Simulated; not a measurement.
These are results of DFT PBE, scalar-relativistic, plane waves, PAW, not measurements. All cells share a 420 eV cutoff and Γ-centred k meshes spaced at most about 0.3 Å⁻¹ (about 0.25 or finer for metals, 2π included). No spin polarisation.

All energies are static (0 K, no zero-point motion).

Compare these two cells of SiB3, each relaxed at this level.

1. Space group Cc (No. 9), monoclinic, a = 3.210 Å, b = 5.300 Å, c = 8.774 Å, β = 91.0°. Si is surrounded by 5 B at 1.99–2.19 Å; B on its first site has 2 B at 1.74–1.75 Å and 3 Si at 1.99–2.05 Å; around B on its second site lie 4 B at 1.74–1.84 Å and 1 Si at 2.16 Å; B on its third site is surrounded by 4 B at 1.75–1.84 Å and 1 Si at 2.19 Å.

2. Space group Imma (No. 74), orthorhombic, a = 8.377 Å, b = 12.586 Å, c = 6.222 Å. Si on its first site has 2 B at 2.04 Å, 1 Si at 2.34 Å and 2 Si at 2.59 Å; Si on its second site has 2 B at 1.98–2.01 Å, 1 Si at 2.41 Å and 2 Si at 2.59 Å; B on a site of symmetry m is surrounded by 5 B at 1.75–1.80 Å and 1 Si at 1.98 Å; B on a site of symmetry 1 is surrounded by 5 B at 1.75–1.85 Å and 1 Si at 2.04 Å; around B on a second site of symmetry 1 lie 5 B at 1.72–1.80 Å and 1 B at 1.93 Å; 1 more site not described.

Question: Which would you expect to be lower, and how large is the difference?

Answer: Cell 2 is lower, by 0.36 eV/atom. Cell 1 has space group Cc (No. 9), 9.3 Å³/atom and no gap on its mesh; cell 2 has space group Imma (No. 74), 10.3 Å³/atom and a gap of 1.43 eV. Counting B atoms around Si (those within 1.25 times the shortest such distance or 1.15 times the sum of covalent radii), cell 1 has Si 5 and cell 2 has Si 2. Cell 1 holds B–B nets (shortest 1.74 Å); cell 2 holds Si–Si pairs (shortest 2.34 Å) and B–B nets (shortest 1.72 Å). The lower one is the more open, so pressure narrows the difference. Origin: cell 1, invented, then shaken at random and relaxed again; cell 2, reached from a Materials Project cell.

Kohn–Sham gaps at this level usually fall short of measured ones. Cells relaxed within their symmetry can be saddle points.
